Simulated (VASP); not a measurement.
Crystal: Na2H6PtO6.

```
Na H Pt O
1.0
     5.91767    0.00000    0.00000
    -2.95884    5.12485    0.00000
     0.00000    0.00000    4.61623
Na H Pt O
2 6 1 6
Direct
  0.66667 0.33333 0.95413
  0.33333 0.66667 0.04587
  0.18496 0.32461 0.59333
  0.13965 0.81504 0.59333
  0.67539 0.86035 0.59333
  0.81504 0.67539 0.40667
  0.86035 0.18496 0.40667
  0.32461 0.13965 0.40667
  0.00000 0.00000 0.00000
  0.27935 0.29472 0.75179
  0.01537 0.72065 0.75179
  0.70528 0.98463 0.75179
  0.72065 0.70528 0.24821
  0.98463 0.27935 0.24821
  0.29472 0.01537 0.24821
```

The cell comes from a database or a generator and needn't be the stable form of this composition.

Base run:

| Quantity | Value |
| --- | --- |
| Program | VASP 6.6.1 |
| Functional | r2SCAN |
| Potentials or basis | VASP PAW PBE potentials, release 64 (Na_pv, H, Pt, O) |
| Cutoff | 520 eV |
| k mesh | 5 × 5 × 5 |
| Occupations | fermi-dirac, width 0.02 eV |
| Spin | no spin polarisation |

Its results: band gap on the k mesh 2.93 eV, indirect (least direct gap 2.95 eV); pressure -4.2 GPa; largest force 0.394 eV/Å.

**Question.** The run is repeated on the same cell with these changes: functional from r2SCAN to PBE. What comes out?

**Answer.** Band gap on the k mesh 2.55 eV, indirect (least direct gap 2.57 eV); pressure -0.3 GPa; largest force 0.096 eV/Å.

r2SCAN gives the wider gap, since meta-GGAs in the generalised Kohn-Sham scheme recover part of the derivative discontinuity.

Caveats: spin-orbit coupling is left out, which moves the levels of the heavy elements; an odd mesh through Γ misses points on the zone boundary, where band edges often lie; the PAW data sets were made with another functional, which shifts forces and pressure a little (some runs).

Of two timed runs behind this (inputs of 15 atoms), the shorter took 3.2 min of wall time and the longer 9.9 min, on one MPI rank of AMD EPYC 9R45 (Zen 5). Launch command: `mpirun -np 1 vasp_std > vasp.out`. The hosts were shared, so the times are rough.
